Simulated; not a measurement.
# ZrSnTe (P4/nmm): equation of state

How stiff is ZrSnTe in PBEsol, and what volume does it want? The cell is scaled to several volumes.

Program: an electronic-structure code. These are calculated values, not measurements. Logs are shortened: lines on timing, memory, paths and dates and some standing lists are left out, and cuts for length are marked.

### 1 The structure

The structure is tetragonal, space group P4/nmm (No. 129). The conventional cell has a = 4.097 Å, b = 4.097 Å, c = 8.786 Å, α = 90.00°, β = 90.00°, γ = 90.00°. Te (site symmetry 4mm) has 5 Zr at 3.07 to 3.13 Å as nearest neighbours. Sn (site symmetry -4m2) is surrounded by 4 Sn at 2.90 Å and 4 Zr at 3.09 Å. Zr (site symmetry 4mm) is surrounded by 5 Te at 3.07 to 3.13 Å and 4 Sn at 3.09 Å.

The cell comes from a database or a generator and needn't be the stable form of this composition.

### 2 Single point, PBEsol, 23.11 Å³/atom (volume scaled by 0.94)

File input.yaml:

```yaml
crystal:
  lattice:
    - [4.0134419294, 0.0, 0.0]
    - [0.0, 4.0134419294, 0.0]
    - [0.0, 0.0, 8.6064834672]
  atoms:
    - { symbol: Te, position: [0.0, 0.5, 0.38058654] }
    - { symbol: Te, position: [0.5, 0.0, 0.61941346] }
    - { symbol: Sn, position: [0.5, 0.5, 0.0] }
    - { symbol: Sn, position: [0.0, 0.0, 0.0] }
    - { symbol: Zr, position: [0.0, 0.5, 0.73643463] }
    - { symbol: Zr, position: [0.5, 0.0, 0.26356537] }
hamiltonian:
  xc: pbesol
  pseudopotentials: { kind: paw }
kpoints:
  mp_grid: { grid: [7, 7, 3] }
scf:
  occupations: { method: fermi_dirac, width: 0.05 }
output:
  forces: true
  stress: true
  eigenvalues: true
```

Potentials or basis: built-in PAW.

On the command line:

```
$ dft run input.yaml --threads 2 --pin off --max-ram 5632MiB --backend cpu --events-out ev --progress --plain --runs-dir out
```

Output:

```text
Warning: RAYON_NUM_THREADS=2 ignored (pool sized by the plan → 2); use --threads N
Engine: dft, aarch64-unknown-linux-gnu
Pseudopotentials: kind: paw
Pseudopotential: Te, paw, valence charge 16, recommended cutoff 420 eV (normal), Te.paw
Pseudopotential: Sn, paw, valence charge 14, recommended cutoff 420 eV (normal), Sn.paw
Pseudopotential: Zr, paw, valence charge 12, recommended cutoff 420 eV (normal), Zr.paw
Functional definition: PBEsol
  exchange = pbesol_x
  correlation = pbesol_c
Crystal: 6 atoms, lattice volume = 138.631 Å³
Basis set: ecut = 420 eV, 2725 PW (Γ), exchange–correlation on 54×54×120 points (8 copies of the dense FFT grid, shifted against one another)
Bands: 51, of which v1, the nominal top of the filled ones, is band 42 counted from 1 (41 counted from 0)
Symmetry: 16 space group operations
Space group: P4/nmm (ITA 129), of the structure as read, at distance tolerance 5.2e-5 Å
k-points: 20 of 147
Non-local potential: Te, projectors of the file, l = 0: 2, l = 1: 2, l = 2: 2, l = 3: 2
Non-local potential: Sn, projectors of the file, l = 0: 2, l = 1: 2, l = 2: 2, l = 3: 2
Non-local potential: Zr, projectors of the file, l = 0: 3, l = 1: 2, l = 2: 2, l = 3: 2
PAW form: soft (Blöchl's): semilocal exchange-correlation on the pseudo side does not see the compensation charge
PAW frozen core: Te, regenerated for the run's functional, and the local potential with it (the file was generated under x = pbe(κ = 0.804, μ = 0.2195149727645171), c = pbe(β = 0.06672455060314922))
PAW frozen core: Sn, regenerated for the run's functional, and the local potential with it (the file was generated under x = pbe(κ = 0.804, μ = 0.2195149727645171), c = pbe(β = 0.06672455060314922))
PAW frozen core: Zr, regenerated for the run's functional, and the local potential with it (the file was generated under x = pbe(κ = 0.804, μ = 0.2195149727645171), c = pbe(β = 0.06672455060314922))
PAW one-centre angular grid: Te, 590 points (default); XC on 64 Gauss nodes
PAW one-centre angular grid: Sn, 590 points (default); XC on 64 Gauss nodes
PAW one-centre angular grid: Zr, 590 points (default); XC on 64 Gauss nodes
Initial density: superposition of atomic densities (neutral atoms: chi_scale 0, normalization atom), corrected by the library's trained network
Initial wavefunctions: pseudopotential atomic-orbital guess
Functional: x = pbesol(κ = 0.804, μ = 0.12345679012345678), c = pbesol(β = 0.046)
SCF iter   1: F=—  HF=-33964.414042 eV  |F-HF|=—  |Δ(HF+E_count)|=         —  Δρ=4.06e-3  dr2=2.36e-2  ethr=1.77e-3  ⟨swp⟩=8.0  Hψ=4384  notcnv=0
preconditioner: auto → Kerker (q_TF=auto, 2.510 Å⁻¹)  [metal: Δε(μ)=0.086 eV  Ē_g=13.804 eV  σ=0.050 eV  W_gap=0.40  n_scr=38 (ndim 8)  ℏωp=21.8 eV  f_vac=0.000  D(μ)=1.11/eV (n_scr^D=2)]
SCF iter   2: F=—  HF=-33964.410681 eV  |F-HF|=—  |Δ(HF+E_count)|=   3.36e-3  Δρ=2.18e-3  dr2=8.35e-3  ethr=2.80e-5  ⟨swp⟩=2.6  Hψ=1942  notcnv=0  defer=4
SCF iter   3: F=—  HF=-33964.410449 eV  |F-HF|=—  |Δ(HF+E_count)|=   2.32e-4  Δρ=5.71e-4  dr2=1.34e-3  ethr=9.95e-6  ⟨swp⟩=2.9  Hψ=1512  notcnv=0  defer=4
SCF iter   4: F=—  HF=-33964.410299 eV  |F-HF|=—  |Δ(HF+E_count)|=   1.51e-4  Δρ=1.36e-4  dr2=9.87e-5  ethr=1.60e-6  ⟨swp⟩=2.0  Hψ=1158  notcnv=0  defer=4
SCF iter   5: F=—  HF=-33964.410287 eV  |F-HF|=—  |Δ(HF+E_count)|=   1.14e-5  Δρ=4.57e-5  dr2=7.18e-6  ethr=1.18e-7  ⟨swp⟩=2.0  Hψ=1190  notcnv=0  defer=4
SCF iter   6: F=—  HF=-33964.410286 eV  |F-HF|=—  |Δ(HF+E_count)|=   1.30e-6  Δρ=1.59e-5  dr2=5.96e-7  ethr=8.55e-9  ⟨swp⟩=2.0  Hψ=1709  notcnv=0  defer=4
SCF iter   7: F=—  HF=-33964.410286 eV  |F-HF|=—  |Δ(HF+E_count)|=   5.91e-8  Δρ=5.35e-6  dr2=1.05e-7  ethr=1.19e-10  ⟨swp⟩=9.6  Hψ=4424  notcnv=0
SCF iter   8: F=-33964.410286 eV  HF=-33964.410286 eV  |F-HF|=1.02e-9  |Δ(HF+E_count)|=   8.93e-9  Δρ=1.37e-6  dr2=3.29e-9  ethr=1.19e-10  ⟨swp⟩=4.1  Hψ=2935  notcnv=0
SCF 1 converged in 8 iterations: F = -33964.410286 eV  dr2 = 3.29e-9
SCF converged after 8 iterations
Free energy (F): -33964.410286 eV
Harris-Foulkes:  -33964.410286 eV  (|F-HF|=1.02e-9)
Internal energy: -33964.401503 eV  (E = F + TS)
E sigma→0 (E₀):  -33964.405894 eV
Entropy (-TS):   -0.008783 eV (-1.464 meV/atom)
Fermi energy:    14.290354 eV
--- Per-component energies (eV) ---
  E_band       = -647.265666
  E_kinetic    = 1413.108948
  E_local      = -4601.747964  (includes V_loc(G=0)·N_el)
  E_nonlocal   = -511.324561
  E_hartree    = 2743.115056
  E_xc         = -1331.537991
  E_vxc        = -790.672443  (∫ρ·V_xc dr)
  E_paw        = -23106.003452  (= ΣΔE_a)
  E_vpaw       = -1642.859237  (= ΣTr[D̂ρ^β])
  E_aug_tail   = -0.000309  (compensation charges beyond the density's cutoff)
  E_ewald      = -8571.661980
  E_core_change = 1.650751  (= ΣΔE_core)
  E_smearing   = -0.008783  (= −TS)
  E_closure    = -0.000000  (closes the sum)
  Σ components = -33964.410286   (vs F -33964.410286, Δ=0.00e0)
--- Forces (eV/Å), atoms counted from 1 ---
  atom   1  Te    -0.00000000     0.00000000     0.10021225
  atom   2  Te     0.00000000     0.00000000    -0.10021225
  atom   3  Sn    -0.00000000     0.00000000    -0.00000000
  atom   4  Sn     0.00000000     0.00000000     0.00000000
  atom   5  Zr     0.00000000     0.00000000    -0.13610425
  atom   6  Zr    -0.00000000     0.00000000     0.13610425
  max |Σ_I F_I| component: 2.78e-17 eV/Å
--- Stress (GPa, compression-positive) ---
        2.298895      -0.000000       0.000000
       -0.000000       2.298895      -0.000000
        0.000000      -0.000000       2.523096
  P = ⅓ Tr σ = 2.3736 GPa (23.736 kbar)
--- Band table (eV; the first three rows and the last of 20) ---
  k-point 0: bands = ["-35.2471", "-35.2467", "-23.0214", "-23.0093", "-23.0070", "-23.0002", "-22.9980", "-22.9980", "-22.9947", "-22.9863", "-22.9857", "-22.9857", "-13.3348", "-13.3348", "-13.3343", "-13.3343", "-13.2996", "-13.2778", "-7.7317", "-7.4813", "-7.3138", "-7.2270", "-7.2270", "-7.0060", "-7.0060", "-6.9831", "-6.9278", "-6.7493", "0.9032", "2.7268", "3.2616", "9.4587", "9.6269", "10.8816", "10.8816", "10.9030", "11.6314", "11.6314", "12.2744", "13.1720", "13.1720", "13.9323", "14.3975", "14.4545", "14.9290", "15.0127", "15.1780", "15.1780", "16.9856", "17.6666", "17.6666"]
  k-point 1: bands = ["-35.2470", "-35.2468", "-23.0214", "-23.0093", "-23.0070", "-23.0002", "-22.9980", "-22.9980", "-22.9947", "-22.9863", "-22.9857", "-22.9857", "-13.3365", "-13.3365", "-13.3326", "-13.3326", "-13.2964", "-13.2810", "-7.7317", "-7.4814", "-7.3138", "-7.2270", "-7.2270", "-7.0060", "-7.0060", "-6.9831", "-6.9278", "-6.7493", "0.9825", "2.3528", "3.6060", "8.6430", "10.8988", "10.8988", "10.9479", "11.0204", "11.5758", "11.5758", "12.1146", "12.8157", "13.2048", "13.2048", "14.6944", "14.7955", "14.9286", "15.0129", "15.3896", "15.3896", "16.7501", "17.2608", "17.2608"]
  k-point 2: bands = ["-35.2465", "-35.2462", "-23.0216", "-23.0110", "-23.0062", "-23.0000", "-22.9975", "-22.9966", "-22.9941", "-22.9869", "-22.9859", "-22.9859", "-13.3481", "-13.3480", "-13.3327", "-13.3323", "-13.2971", "-13.2777", "-7.6886", "-7.4535", "-7.2915", "-7.2174", "-7.2162", "-7.0185", "-7.0171", "-7.0039", "-6.9438", "-6.8045", "1.0628", "2.7856", "3.4262", "9.0786", "9.4915", "9.5945", "10.9104", "11.0406", "11.7032", "11.7793", "12.4917", "12.6782", "13.1392", "13.9009", "14.6026", "14.7160", "14.8664", "15.1618", "15.2806", "16.0174", "17.1871", "17.3884", "17.6884"]
  k-point 19: bands = ["-35.2420", "-35.2420", "-23.0176", "-23.0170", "-23.0006", "-22.9996", "-22.9976", "-22.9974", "-22.9884", "-22.9879", "-22.9854", "-22.9852", "-13.3899", "-13.3893", "-13.3862", "-13.3857", "-13.2755", "-13.2748", "-7.4853", "-7.4468", "-7.2556", "-7.2451", "-7.2026", "-7.1775", "-6.9973", "-6.9861", "-6.9273", "-6.8988", "2.5916", "2.7114", "6.3755", "7.1486", "8.3273", "8.5987", "9.0142", "9.4267", "10.7279", "11.1614", "11.1997", "11.4175", "12.0591", "12.1551", "15.7406", "15.8135", "16.0772", "16.2013", "16.2495", "16.5958", "16.9678", "17.2048", "17.8655"]
```

Run time: 6.5 s. Hardware: 2 threads of Arm Neoverse V1, shared host; peak memory 0.49 GiB.

Results:

```
Free energy            : -33964.4103 eV
Pressure               : 2.4 GPa
Largest force          : 0.136 eV/Å
Band gap on the k mesh : 0.09 eV, indirect (least direct gap 0.38 eV)
```

Caveat: odd divisions of the mesh miss points on the zone boundary, where band edges often lie, so the gap on the mesh can be too wide; spin-orbit coupling is left out, which moves the levels of the heavy elements; the PAW data sets come from PBE, with cores solved anew for the run's functional, which leaves a small shift of forces and pressure.

### 3 Single point, PBEsol, 23.60 Å³/atom (volume scaled by 0.96)

Edit input.yaml of step 2 so:

```diff
@@ -2,5 +2,5 @@
   lattice:
-    - [4.0134419294, 0.0, 0.0]
-    - [0.0, 4.0134419294, 0.0]
-    - [0.0, 0.0, 8.6064834672]
+    - [4.0417065362, 0.0, 0.0]
+    - [0.0, 4.0417065362, 0.0]
+    - [0.0, 0.0, 8.6670945027]
   atoms:
```

Potentials or basis: built-in PAW.

On the command line:

```
$ dft run input.yaml --threads 2 --pin off --max-ram 5632MiB --backend cpu --events-out ev --progress --plain --runs-dir out
```

It took 6.3 s on 2 threads of Arm Neoverse V1, shared host; peak memory 0.5 GiB.

The run converged. Its results:

| Item | Value |
| --- | --- |
| Free energy | -33964.4343 eV |
| Pressure | 0.3 GPa |
| Largest force | 0.100 eV/Å |
| Band gap on the k mesh | 0.10 eV, indirect (least direct gap 0.39 eV) |

Caveat: odd divisions of the mesh miss points on the zone boundary, where band edges often lie, so the gap on the mesh can be too wide; spin-orbit coupling is left out, which moves the levels of the heavy elements; the PAW data sets come from PBE, with cores solved anew for the run's functional, which leaves a small shift of forces and pressure.

### 4 Single point, PBEsol, 24.09 Å³/atom (volume scaled by 0.98)

Edit input.yaml of step 3 so:

```diff
@@ -2,5 +2,5 @@
   lattice:
-    - [4.0417065362, 0.0, 0.0]
-    - [0.0, 4.0417065362, 0.0]
-    - [0.0, 0.0, 8.6670945027]
+    - [4.0695812552, 0.0, 0.0]
+    - [0.0, 4.0695812552, 0.0]
+    - [0.0, 0.0, 8.7268694571]
   atoms:
```

On the command line:

```
$ dft run input.yaml --threads 2 --pin off --max-ram 5632MiB --backend cpu --events-out ev --progress --plain --runs-dir out
```

It took 6.2 s on 2 threads of Arm Neoverse V1, shared host; peak memory 0.5 GiB.

The run converged. Its results:

```
Free energy            : -33964.4220 eV
Pressure               : -1.6 GPa
Largest force          : 0.068 eV/Å
Band gap on the k mesh : 0.10 eV, indirect (least direct gap 0.40 eV)
```

Caveat: odd divisions of the mesh miss points on the zone boundary, where band edges often lie, so the gap on the mesh can be too wide; spin-orbit coupling is left out, which moves the levels of the heavy elements; the PAW data sets come from PBE, with cores solved anew for the run's functional, which leaves a small shift of forces and pressure.

### 5 Single point, PBEsol, 24.58 Å³/atom

Edit input.yaml of step 4 so:

```diff
@@ -2,5 +2,5 @@
   lattice:
-    - [4.0695812552, 0.0, 0.0]
-    - [0.0, 4.0695812552, 0.0]
-    - [0.0, 0.0, 8.7268694571]
+    - [4.09707926, 0.0, 0.0]
+    - [0.0, 4.09707926, 0.0]
+    - [0.0, 0.0, 8.78583658]
   atoms:
```

On the command line:

```
$ dft run input.yaml --threads 2 --pin off --max-ram 5632MiB --backend cpu --events-out ev --progress --plain --runs-dir out
```

Run time: 6.4 s. Hardware: 2 threads of Arm Neoverse V1, shared host; peak memory 0.5 GiB.

It converged, with:

| Property | Result |
| --- | --- |
| Free energy | -33964.3771 eV |
| Pressure | -3.3 GPa |
| Largest force | 0.050 eV/Å |
| Band gap on the k mesh | 0.08 eV, indirect (least direct gap 0.40 eV) |

Caveat: odd divisions of the mesh miss points on the zone boundary, where band edges often lie, so the gap on the mesh can be too wide; spin-orbit coupling is left out, which moves the levels of the heavy elements; the PAW data sets come from PBE, with cores solved anew for the run's functional, which leaves a small shift of forces and pressure.

### 6 Single point, PBEsol, 25.07 Å³/atom (volume scaled by 1.02)

Edit input.yaml of step 5 so:

```diff
@@ -2,5 +2,5 @@
   lattice:
-    - [4.09707926, 0.0, 0.0]
-    - [0.0, 4.09707926, 0.0]
-    - [0.0, 0.0, 8.78583658]
+    - [4.124213026, 0.0, 0.0]
+    - [0.0, 4.124213026, 0.0]
+    - [0.0, 0.0, 8.8440226239]
   atoms:
```

Potentials or basis: built-in PAW.

On the command line:

```
$ dft run input.yaml --threads 2 --pin off --max-ram 5632MiB --backend cpu --events-out ev --progress --plain --runs-dir out
```

Wall time 6.3 s (2 threads of Arm Neoverse V1, shared host); peak memory 0.5 GiB.

Results (log left out):

- Free energy: -33964.3034 eV
- Pressure: -4.7 GPa
- Largest force: 0.035 eV/Å
- Band gap on the k mesh: none (metal or under the smearing width)

Caveat: the PAW data sets come from PBE, with cores solved anew for the run's functional, which leaves a small shift of forces and pressure.

### 7 Single point, PBEsol, 25.56 Å³/atom (volume scaled by 1.04)

Edit input.yaml of step 6 so:

```diff
@@ -2,5 +2,5 @@
   lattice:
-    - [4.124213026, 0.0, 0.0]
-    - [0.0, 4.124213026, 0.0]
-    - [0.0, 0.0, 8.8440226239]
+    - [4.1509943805, 0.0, 0.0]
+    - [0.0, 4.1509943805, 0.0]
+    - [0.0, 0.0, 8.9014529515]
   atoms:
```

On the command line:

```
$ dft run input.yaml --threads 2 --pin off --max-ram 5632MiB --backend cpu --events-out ev --progress --plain --runs-dir out
```

It took 6.4 s on 2 threads of Arm Neoverse V1, shared host; peak memory 0.51 GiB.

The run converged. Its results:

```yaml
Free_energy: -33964.2038 eV
Pressure: -6.1 GPa
Largest_force: 0.021 eV/Å
Band_gap_on_the_k_mesh: none (metal or under the smearing width)
```

Caveat: the PAW data sets come from PBE, with cores solved anew for the run's functional, which leaves a small shift of forces and pressure.

### 8 Single point, PBEsol, 26.05 Å³/atom (volume scaled by 1.06)

Edit input.yaml of step 7 so:

```diff
@@ -2,5 +2,5 @@
   lattice:
-    - [4.1509943805, 0.0, 0.0]
-    - [0.0, 4.1509943805, 0.0]
-    - [0.0, 0.0, 8.9014529515]
+    - [4.177434548, 0.0, 0.0]
+    - [0.0, 4.177434548, 0.0]
+    - [0.0, 0.0, 8.9581516327]
   atoms:
@@ -23 +23,5 @@
   eigenvalues: true
+  write_density: true
+  write_potential: true
+  elf: true
+  volumetric_format: npy
```

On the command line:

```
$ dft run input.yaml --threads 2 --pin off --max-ram 5632MiB --backend cpu --events-out ev --progress --plain --runs-dir out
```

Run time: 8.8 s. Hardware: 2 threads of Arm Neoverse V1, shared host; peak memory 0.52 GiB.

Results (log left out):

- Free energy: -33964.0813 eV
- Pressure: -7.2 GPa
- Largest force: 0.033 eV/Å
- Band gap on the k mesh: none (metal or under the smearing width)

Caveat: the PAW data sets come from PBE, with cores solved anew for the run's functional, which leaves a small shift of forces and pressure.

### 9 Equation of state, PBEsol

Potentials or basis: built-in PAW.

No new run: the results of the series are fitted here.

Results:

| Quantity | Value |
| --- | --- |
| Equilibrium volume | 23.67 Å³/atom |
| Bulk modulus at fixed shape and positions | 94 GPa |
| Pressure derivative of the bulk modulus | 4.6 |

Energy against volume, from the lowest point:
```csv
volume (Å³/atom),energy (meV/atom)
23.105,4.01
23.597,0.00
24.088,2.06
24.580,9.54
25.072,21.83
25.563,38.42
26.055,58.83
```

Caveat: the cell was scaled at fixed shape and fractional positions, which overstates the stiffness of a crystal with free parameters, most of all of layers and chains.
